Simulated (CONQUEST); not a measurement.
An input for CONQUEST 1.3 (TiS2):

Conquest_input

```
IO.Title TiS2
IO.Coordinates coords.dat
IO.FractionalAtomicCoords F
IO.Iprint 2
IO.Iprint_init 1
General.NumberOfSpecies 2
General.PseudopotentialType hamann
General.FunctionalType 103
General.DifferentFunctional T
AtomMove.TypeOfRun bfgs
AtomMove.FullStress T
Grid.GridCutoff 120
DM.SolutionMethod diagon
Diag.MPMesh T
Diag.GammaCentred T
Diag.MPMeshX 1
Diag.MPMeshY 1
Diag.MPMeshZ 1
Diag.kT 0.00183747
minE.SCTolerance 1e-6
SC.MaxIters 50
IO.AtomChargeOutput T
%block ChemicalSpeciesLabel
1 47.880 Ti
2 32.070 S
%endblock
```

File coords.dat:

```
    6.4477455372     0.0000000000     0.0000000000
    0.0000000000    10.7619902797     0.0000000000
    0.0000000000     0.0000000000    11.1678228639
6
  0.1184902197   0.2046177212  11.1034962042 1 T T T
  3.3423629883   0.2046177212   5.5195847723 1 T T T
  3.1705337937   8.0689744041   9.1263392605 2 T T T
  6.3944065623   8.0689744041   3.5424278285 2 T T T
  3.2081402695   2.6768190803   1.9130592244 2 T T T
  6.4320130381   2.6768190803   7.4969706564 2 T T T
```

Potentials or basis: PseudoDojo NC PBE, SZ, grid cutoff 120 Ha.

Command:

```bash
$ Conquest
```

Question: Does this run start?

Answer: The run stopped without a result. It printed:

Output:

```text
Simulation cell dimensions:     6.4477 a0 x    10.7620 a0 x    11.1678 a0

      Atomic coordinates (a0)
         Atom         X         Y         Z  Species
            1    0.1185    0.2046   11.1035        1
            2    3.3424    0.2046    5.5196        1
            3    3.1705    8.0690    9.1263        2
            4    6.3944    8.0690    3.5424        2
            5    3.2081    2.6768    1.9131        2
            6    6.4320    2.6768    7.4970        2
[... 34 lines left out ...]
           radial cut-off to be used is taken to be max PAO cut-off radius for this species:    6.083497

           greatest ang. mom. for making density from PAOs:  1
    Minimum blocs/proc is     1800. Maximum blocs/proc is     1800
    set_atom_dens: In set_atomic_density, electrons :      48.000000000000
 matrix_size & matrix_size_padH =           36          36

    Screened ion int: energy:    -124.697979495474 Ha

  Error in process    1
  control: Runtype not specified !

MPI_ABORT
```

Cost: the RPBE single point behind this lasted 2.8 s of wall time on one thread of Intel Xeon Platinum 8488C (Sapphire Rapids). The host was shared with other jobs.
